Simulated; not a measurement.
The system is TaF3.

```
CELL_PARAMETERS angstrom
3.90120 0.00000 0.00000
0.00000 3.90120 0.00000
0.00000 0.00000 3.90120
ATOMIC_POSITIONS crystal
Ta 0.00000 0.00000 0.00000
F 0.00000 0.00000 0.50000
F 0.00000 0.50000 0.00000
F 0.50000 0.00000 0.00000
```

* Program: an electronic-structure code
* Task: relaxation of cell and atoms
* Functional: PBE
* Potentials or basis: built-in PAW
* Cutoff: 420 eV (not typed: the program's choice for these potentials)
* k mesh: 5 × 5 × 5
* Occupations: fermi-dirac, width 0.05 eV
* Spin: no spin polarisation

At the start: volume 14.84 Å³/atom.

Task: How do energy, volume and symmetry change on relaxing?

Result: It ends after 10 steps and the volume is 17.52 Å³/atom (+18.1 %); space group Pm-3m (No. 221, to 0.05 Å).

Step by step:
| step | energy change (eV) | largest force (eV/Å) | volume (Å³) |
| --- | --- | --- | --- |
| 1 | 0.0000 | 0.0000 | 59.37 |
| 2 | -0.6401 | 0.0000 | 67.80 |
| 3 | -0.6433 | 0.0000 | 68.62 |
| 4 | -0.6430 | 0.0000 | 68.76 |
| 5 | -0.7274 | 0.0000 | 68.76 |
| 6 | -0.7319 | 0.0000 | 69.83 |
| 7 | -0.7313 | 0.0000 | 70.06 |
| 8 | -0.7361 | 0.0000 | 70.06 |
| 9 | -0.7360 | 0.0000 | 70.10 |
| 10 | -0.7360 | 0.0000 | 70.10 |

Final structure:
```xyz
4
Lattice="4.1232 0.0000 0.0000 0.0000 4.1232 0.0000 0.0000 0.0000 4.1232" Properties=species:S:1:pos:R:3 pbc="T T T"
Ta    0.0000    0.0000    0.0000
F     0.0000    0.0000    2.0616
F     0.0000    2.0616    0.0000
F     2.0616    0.0000    0.0000
```

Caveat: the volume moved by over 15 %; the plane-wave basis is chosen anew once the cell has moved, so the energies of steps on either side of that aren't comparable; the pressure holds a Pulay correction of +0.5 GPa for the finite cutoff.

The PBE cell relaxation behind this (4 atoms in its input) took 6 s of wall time on 2 threads of Arm Neoverse V2, with a peak memory of 0.31 GiB. Command: `dft run input.yaml --threads 2 --pin off --max-ram 5632MiB --backend cpu --events-out ev --progress --plain --runs-dir out`. The host was shared, so the time is rough. The program was a development build.
